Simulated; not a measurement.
## CuPd (Skaergaardite) under changes of volume

One of the cells (13.339 Å³/atom); the others are scaled copies at fixed shape and fractional positions:

```
CELL_PARAMETERS angstrom
2.98800 0.00000 0.00000
0.00000 2.98800 0.00000
0.00000 0.00000 2.98800
ATOMIC_POSITIONS crystal
Pd 0.50000 0.50000 0.50000
Cu 0.00000 0.00000 0.00000
```

* Program: an electronic-structure code
* Functional: PBE0
* Potentials or basis: built-in PAW
* Cutoff: 420 eV (not typed: the program's choice for these potentials)
* k mesh: 4 × 4 × 4
* Occupations: fermi-dirac, width 0.05 eV
* Spin: no spin polarisation

```tsv
volume (Å³/atom)	energy over the lowest point (meV/atom)	pressure (GPa)
12.538	52.12	16.1
12.805	29.29	11.5
13.072	13.46	7.5
13.339	3.95	3.9
13.605	0.00	0.8
13.872	1.03	-2.0
14.139	?	?
```

**Question.** What does the run at 14.139 Å³/atom give?

**Answer.** Energy over the lowest point 6.28 meV/atom; pressure -4.4 GPa.

Worked out: A Birch-Murnaghan fit of order 3 (a polynomial in V^(-2/3)) to the other rows has its minimum at 13.68 Å³/atom with B0 = V·E''(V) = 148 GPa and B' = 4.8. It gives 6.51 meV/atom at 14.139 Å³/atom, against the run's 6.28, and -dE/dV = -4.5 GPa, against -4.4.

Energies are extrapolated to zero smearing.

Caveats: all runs use coarse meshes; the PAW data sets come from PBE, with cores solved anew for the run's functional, which leaves a small shift of forces and pressure; the thresholds are loose for stress.

Timing: 7 timed runs behind this (PBE0 single point; inputs of 2 atoms) took 12 to 16 s of wall time each (median 14 s), on 2 threads of AMD EPYC 7R43 (Zen 3). Launch command: `dft run input.yaml --threads 2 --pin off --max-ram 5632MiB --backend cpu --events-out ev --progress --plain --runs-dir out`. The hosts were shared, so the times are rough. The program was a development build.
